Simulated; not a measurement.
**ZrPt: strain and displacement**

```yaml
crystal:
  lattice:
    - [3.31000, 0.00000, 0.00000]
    - [0.00000, 3.31000, 0.00000]
    - [0.00000, 0.00000, 3.31000]
  atoms:
    - { symbol: Zr, position: [0.50000, 0.50000, 0.50000] }
    - { symbol: Pt, position: [0.00000, 0.00000, 0.00000] }
```

Atom numbers follow the list: Zr1, Pt2.

The geometry is COD entry 1523369, unchecked; take it as a test cell.

Spin–orbit coupling is left out, though it moves levels of the heavy atoms by tenths of an eV or more.

The calculation used DFT, PBE, all-electron LAPW, scalar-relativistic.

Settings: a Γ-centred 11×11×11 k mesh, Fermi–Dirac smearing of 0.08 eV, basis error target 0.25 meV/atom, no spin polarisation.

The unchanged cell is at 7.42 GPa, so energy changes include a term −P ΔV where the volume moves.

In a metal, stresses and small energies carry noise from the k mesh.

x, y and z are the Cartesian axes of the cell as listed; fractional coordinates follow a strain, and an engineering shear is twice the off-diagonal strain component.

Question: One change gave: energy change -17 meV/atom; stress change (xx, yy, zz, yz, xz, xy) -7.23, -7.23, -7.22, 0.00, 0.00, 0.00 GPa, compression positive. Which change was it?
A. xy engineering shear strain of +1.5 %
B. atom 2 (Pt) moved by (0.0289, 0.0289, 0.0289) Å
C. x and y strained by +2 %, z held

Answer: C. For xy engineering shear strain of +1.5 %: energy change under 1 meV/atom; stress change (xx, yy, zz, yz, xz, xy) 0.04, 0.04, 0.02, 0.00, 0.00, -0.64 GPa, compression positive. For atom 2 (Pt) moved by (0.0289, 0.0289, 0.0289) Å: energy change +3 meV/atom; stress change (xx, yy, zz, yz, xz, xy) 0.14, 0.14, 0.14, 0.04, 0.04, 0.04 GPa, compression positive; change of the force on Pt2 (-0.120, -0.120, -0.120) eV/Å.

Question: What force constant does this one finite step give for Pt2 along its displacement (all its periodic images move with it)?

Answer: k = −ΔF·u/|u|² = 4.16 eV/Å², so the force pulls the atom back.

Timing: 4 timed runs behind this (inputs of 2 atoms) took 67 s to 3 min of wall time each, on one thread of Intel Xeon Platinum 8175M (Skylake/Cascade Lake), where recorded. Launch command: `dft run input.yaml --threads 1 --pin off --max-ram 2048MiB --backend cpu --events-out ev --progress --plain --runs-dir out`. Some hosts were shared, and the program was a development build.
